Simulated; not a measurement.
Crystal: LaC2.

```xyz
3
Lattice="-1.9670 1.9670 3.2860 1.9670 -1.9670 3.2860 1.9670 1.9670 -3.2860" Properties=species:S:1:pos:R:3 pbc="T T T"
La    0.0000    0.0000    0.0000
C     0.0000    0.0000    3.9235
C     0.0000    0.0000    2.6485
```

```yaml
Program: an electronic-structure code
Task: relaxation of cell and atoms
Functional: revPBE
Dispersion: D4
Potentials_or_basis: built-in PAW
Cutoff: "420 eV (not typed: the program's choice for these potentials)"
k_mesh: 10 × 10 × 10
Occupations: fermi-dirac, width 0.05 eV
Spin: no spin polarisation
```

At the start: volume 16.95 Å³/atom.

Where does the relaxation end?

It ends after 7 steps and the volume is 16.67 Å³/atom (-1.7 %); space group I4/mmm (No. 139, to 0.05 Å).

The path:
```csv
step,energy change (eV),largest force (eV/Å),volume (Å³)
1,0.0000,1.5472,50.86
2,-0.0233,0.1130,50.02
3,-0.0234,0.0099,50.01
4,-0.0226,0.0107,50.01
5,-0.0226,0.0064,50.01
6,-0.0226,0.0002,50.00
7,-0.0226,0.0001,50.00
```

Final structure:
```cif
data_structure
_symmetry_space_group_name_H-M 'P 1'
_symmetry_Int_Tables_number 1
_cell_length_a 4.2819
_cell_length_b 4.2819
_cell_length_c 4.2819
_cell_angle_alpha 125.655
_cell_angle_beta 125.655
_cell_angle_gamma 80.456
_cell_volume 50.00
loop_
_atom_site_label
_atom_site_type_symbol
_atom_site_fract_x
_atom_site_fract_y
_atom_site_fract_z
_atom_site_occupancy
La1 La 0.00000 0.00000 0.00000 1
C1 C 0.59929 0.59929 0.00000 1
C2 C 0.40071 0.40071 0.00000 1
```

Caveat: the plane-wave basis is chosen anew once the cell has moved, so the energies of steps on either side of that aren't comparable; the PAW data sets come from PBE, with cores solved anew for the run's functional, which leaves a small shift of forces and pressure.

Time and hardware: the revPBE+D4 cell relaxation behind this (3 atoms in its input) took 16 s of wall time on 2 threads of Intel Xeon Platinum 8375C (Ice Lake), with a peak memory of 0.46 GiB. The command was `dft run input.yaml --threads 2 --pin off --max-ram 5632MiB --backend cpu --events-out ev --progress --plain --runs-dir out`. The host was shared, so the time is rough. The program was a development build.
